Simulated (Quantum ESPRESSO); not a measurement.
ScF3: single point with PBE

ScF3:

```
CELL_PARAMETERS angstrom
4.01245 0.00000 0.00000
0.00000 4.01245 0.00000
0.00000 0.00000 4.01245
ATOMIC_POSITIONS crystal
Sc 0.00000 0.00000 0.00000
F 0.00000 0.00000 0.50000
F 0.00000 0.50000 0.00000
F 0.50000 0.00000 0.00000
```

| Quantity | Value |
| --- | --- |
| Program | Quantum ESPRESSO 7.5 |
| Task | single point |
| Functional | PBE |
| Potentials or basis | SG15 PBE 1.2 |
| Cutoff | 952 eV |
| Density cutoff | 3810 eV |
| k mesh | 4 × 4 × 4 |
| Occupations | fermi-dirac, width 0.05 eV |
| Spin | no spin polarisation |
| Mixing beta | 0.5 |
| Most SCF iterations | 120 |
| SCF threshold | 8e-10 Ry |

The band gap on the k mesh is 6.39 eV, indirect (least direct gap 6.93 eV).

Levels at points of the mesh, in eV from the valence-band top:
| k point | band 12 | band 13 | band 14 | band 15 | band 16 | band 17 | band 18 | band 19 | band 20 | band 21 |
| --- | --- | --- | --- | --- | --- | --- | --- | --- | --- | --- |
| (0.00, 0.00, 0.00) | -0.57 | -0.57 | -0.53 | -0.53 | -0.53 | 6.39 | 6.39 | 6.39 | 7.95 | 8.05 |
| (0.00, 0.00, -0.50) | -1.12 | -1.12 | -0.69 | -0.54 | -0.54 | 6.43 | 7.26 | 7.26 | 8.08 | 9.31 |
| (0.00, -0.50, -0.50) | -1.10 | -1.10 | -0.92 | -0.92 | -0.01 | 7.29 | 7.29 | 7.91 | 8.74 | 10.82 |
| (-0.50, -0.50, -0.50) | -2.21 | -2.21 | 0.00 | 0.00 | 0.00 | 7.96 | 7.96 | 7.96 | 10.83 | 10.83 |

It took 10 s on 2 MPI ranks on Arm Neoverse V2, with other jobs on the host, peak memory 0.16 GiB a rank.

 A k mesh can miss the band edges.
